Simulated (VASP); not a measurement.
Input of a VASP 6.6.1 run:

INCAR

```
ALGO     = Normal         # electronic algorithm
EDIFF    = 1E-6           # SCF threshold, eV
ENCUT    = 520            # plane-wave cutoff, eV
GGA      = PE             # functional
ISIF     = 2              # what is computed and relaxed
ISMEAR   = 0              # smearing method
ISPIN    = 2              # spin polarisation
LASPH    = T              # aspherical terms in the spheres
LCHARG   = F              # write CHGCAR
LMAXMIX  = 4              # l up to which the mixer works
LORBIT   = 11             # projections on sites
LREAL    = F              # projectors in reciprocal space
LWAVE    = F              # write WAVECAR
MAGMOM   = 0 0 3          # initial moments
NBANDS   = 24             # bands
NELM     = 150            # most SCF steps
PREC     = Accurate       # precision mode
SIGMA    = 0.028000000000000004 # smearing width, eV
```

The input KPOINTS:

```
k-points
0
Gamma
  8 8 4
```

Contents of POSCAR:

```
CrBr2
1.0
    3.7446690000     -1.8310550000      0.0000000000
    3.7446690000      1.8310550000      0.0000000000
   -0.7268470000      0.0000000000      6.4659460000
Br Cr
2 1
Direct
    0.3542260000      0.3542260000      0.7667720000
    0.6457740000      0.6457740000      0.2332280000
    0.0000000000      0.0000000000      0.0000000000
```

Potentials or basis: VASP PAW PBE potentials, release 64 (Br, Cr_pv).

Command:

```console
$ cat potpaw_PBE.64/Br/POTCAR potpaw_PBE.64/Cr_pv/POTCAR > POTCAR
$ mpirun -np 1 vasp_std > vasp.out
```

Task: What does it give for the pressure?

Result: -0.2 GPa.

Task: What does it give for the band gap on the k mesh?

Result: 0.49 eV, indirect (least direct gap 0.69 eV).

Forces in eV/Å, atoms in the order of the input:
```
Br   0.040  0.000  0.123
Br  -0.040  0.000 -0.123
Cr   0.000  0.000  0.000
```

Caveat: this functional lacks dispersion, which binds the layers, so the pressure and a relaxed spacing across them are unreliable. A k mesh can miss the band edges.

Cost: the PBE single point behind this (3 atoms in its input) took 2.2 min of wall time on one MPI rank of Intel Xeon 6975P-C (Granite Rapids). The host was shared with other jobs.
